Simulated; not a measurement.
**NbRu: the effect of functional**

The system is NbRu.

```
CELL_PARAMETERS angstrom
3.11900 0.00000 0.00000
0.00000 3.11900 0.00000
0.00000 0.00000 3.11900
ATOMIC_POSITIONS crystal
Ru 0.50000 0.50000 0.50000
Nb 0.00000 0.00000 0.00000
```

The cell isn't the ideal one: volume scaled by 0.94.

Alike in all runs:

- Program: an electronic-structure code
- Task: single point
- Potentials or basis: built-in PAW
- k mesh: 8 × 8 × 8
- Occupations: fermi-dirac, width 0.05 eV
- Spin: no spin polarisation

```tsv
functional	cutoff	pressure (GPa)
LDA	420 eV (not typed: the program's choice for these potentials)	0.2
PBEsol	420 eV (not typed: the program's choice for these potentials)	?
r2SCAN	500 eV (not typed: the program's choice for these potentials)	10.5
```

What does the run with functional PBEsol give?

Pressure 5.3 GPa.

Caveats: the PAW data sets come from PBE, with cores solved anew for the run's functional, which leaves a small shift of forces and pressure.

Wall time of the runs with 2 atoms in the input: LDA single point, 1.6 s; PBEsol single point, 1.7 s; r2SCAN single point, 3.3 s. They ran on 2 threads of Intel Xeon at 2.5 GHz (Skylake/Cascade Lake). This isn't a like-for-like benchmark. The hosts were shared, and the program was a development build.
